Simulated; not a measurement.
**Ba2MgB6O12: gradients before and after relaxing the atoms**

Start: a measured structure from the Crystallography Open Database (COD).

Space group R-3:H (No. 148); a = 7.0940, c = 16.7210 Å, γ = 120.00°.

| site | Wyckoff | site symmetry | x | y | z |
| --- | --- | --- | --- | --- | --- |
| Ba | 6c | 3. | 0.0000 | 0.0000 | 0.7882 |
| Mg | 3a | -3. | 0.0000 | 0.0000 | 0.0000 |
| B | 18f | 1 | 0.8310 | 0.0547 | 0.4116 |
| O10 | 18f | 1 | 0.9003 | 0.5708 | 0.4133 |
| O16 | 18f | 1 | 0.7850 | 0.8368 | 0.4114 |

One atom of each set is listed; the run and its k-mesh use a cell of 21 atoms with edges of 6.92, 6.92, 6.92 Å.

All values are calculated (DFT, PBE, plane waves and PAW, scalar-relativistic, 420 eV cutoff, Γ-centred 4×4×4 k-points, Fermi–Dirac smearing 0.02 eV), not measured.

The largest force at the start is 0.24 eV/Å. Relaxing the ions at fixed cell moves them by 0.027 Å at most (atom 1, Ba) and 0.010 Å rms. End positions:

Ba (0.0000, 0.0000, 0.7898)
Mg (0.0000, 0.0000, 0.0000)
B (0.8312, 0.0557, 0.4117)
O10 (0.9005, 0.5705, 0.4131)
O16 (0.7838, 0.8369, 0.4114)

| site | moved (Å) | first shell before | first shell after | V_zz before (10²¹ V/m²) | η before |
| --- | --- | --- | --- | --- | --- |
| Ba | 0.027 | 9 O at 2.77–2.90 Å | 9 O at 2.75–2.89 Å | 7.00 | 0.00 |
| Mg | 0.000 | 6 O at 2.14 Å | 6 O at 2.14 Å | -0.69 | 0.00 |
| B | 0.007 | 3 O at 1.33–1.41 Å | 3 O at 1.33–1.41 Å | 2.43 | 0.67 |
| O10 | 0.005 | 1 B at 1.33 Å, 1 Mg at 2.14 Å, angle 121° | 1 B at 1.33 Å, 1 Mg at 2.14 Å, angle 121° | -6.23 | 0.33 |
| O16 | 0.008 | 2 B at 1.40–1.41 Å, angle 124° | 2 B at 1.41 Å, angle 124° | 7.77 | 0.47 |

Task: How do the gradients change?

Result: 

```
site  V_zz after  η after  change of V_zz
  Ba        6.28     0.00           -0.72
  Mg       -0.68     0.00           +0.01
   B        2.42     0.68           -0.01
 O10       -6.21     0.35           +0.02
 O16        7.80     0.44           +0.03
```

The largest change of V_zz is on Ba, from 7.00 to 6.28. In per cent, |V_zz| changes by -10 on Ba, -1 on Mg, 0 on B, 0 on O (all sites that start above 0.5).

Without spin–orbit coupling (the program notes it for Ba) the gradients can shift by some per cent, and by up to a factor of two, as the program warns.

Of two timed runs behind this (inputs of 21 atoms), the shorter took 26 s of wall time and the longer 1.9 min, on one thread of Arm Neoverse V2. Launch command: `dft run input.yaml --threads 1 --pin off --max-ram 2560MiB --backend cpu --events-out ev --progress --plain --runs-dir out`. The hosts were shared, so the times are rough. The program was a development build.
